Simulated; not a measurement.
# Hf2S (P6_3/mmc), ideal shear of a crystal plane

Computed with DFT PBEsol, scalar-relativistic, plane waves, PAW. Settings: plane waves to 420 eV, k-mesh 16×16×4 (Γ-centred), Gaussian smearing 0.15 eV. Spin–orbit coupling is left out, which can shift energies with elements as heavy as these. No spin polarisation. Energies are free energies at this smearing, counted from the undisturbed cell; pressure is positive in compression.

The starting cell (relaxed at this level; it needn't be the usual structure):

```xyz
6
Lattice="-3.3465 0.0000 0.0000 -1.6733 -2.8982 0.0000 0.0000 0.0000 11.6642" Properties=species:S:1:pos:R:3 pbc="T T T"
Hf   -3.3465   -1.9321    2.6002
Hf   -1.6733   -0.9661    8.4323
Hf   -3.3465   -1.9321   10.7974
Hf   -1.6733   -0.9661    4.9653
S     0.0000    0.0000    0.8667
S     0.0000    0.0000    6.6988
```

The cut lies on the cell's a–b face, a (0 0 1) plane (indices in the standard cell, whose axes needn't be the Cartesian ones shown) of area 9.70 Å², between layers 1.73 Å apart. Vector c is tilted by f times 1·a + 0·b (length 3.347 Å) with the atoms' Cartesian places fixed: one unrelaxed fault a cell. The traction is dγ/du, the slope of γ against the slip u in Å. Some rows repeat others by symmetry and weren't run.

```
     f  γ (mJ/m²) traction (GPa)
0.0000          0             0.0
0.1000        389            23.0
0.2000       1488            40.9
0.3000       2956            43.8
0.4000       4221            29.0
0.5000       4730             0.0
0.6000       4221           -29.0
0.8000       1488           -40.9
```

Task: Read off the first barrier and the stress needed to climb it, and compare with Frenkel's sinusoid.

Result: The first sampled maximum lies at f = 0.500, a slip of 1.67 Å, with γ ≈ 4730 mJ/m², which stands in for the unstable fault energy γ_us, and the steepest sampled slope before it is 43.8 GPa. A sinusoid γ = γ_us sin²(πu/λ) with its maximum there has λ = 3.35 Å and a largest slope πγ_us/λ = 44.4 GPa (1 mJ/m² per Å = 0.01 GPa). The stand-in is too high: the stress and forces give a traction of 99.2 GPa across the line at this point, so it is no saddle, and slip that bends off the line crosses lower.

Task: Is there a metastable fault on this line?

Result: Apart from points where γ returns to about zero, no local minimum shows among the samples, so at this sampling the line offers no fault for a dislocation to split on; a fault can still lie off the line.

The cut is rigid; relaxing the faces lowers these energies and usually the stresses.

In a metal these slopes depend on the k mesh and the smearing.

Cost: 6 runs of about 16 core-minutes in all, on Intel Xeon 6975P-C (Granite Rapids) (shared hosts).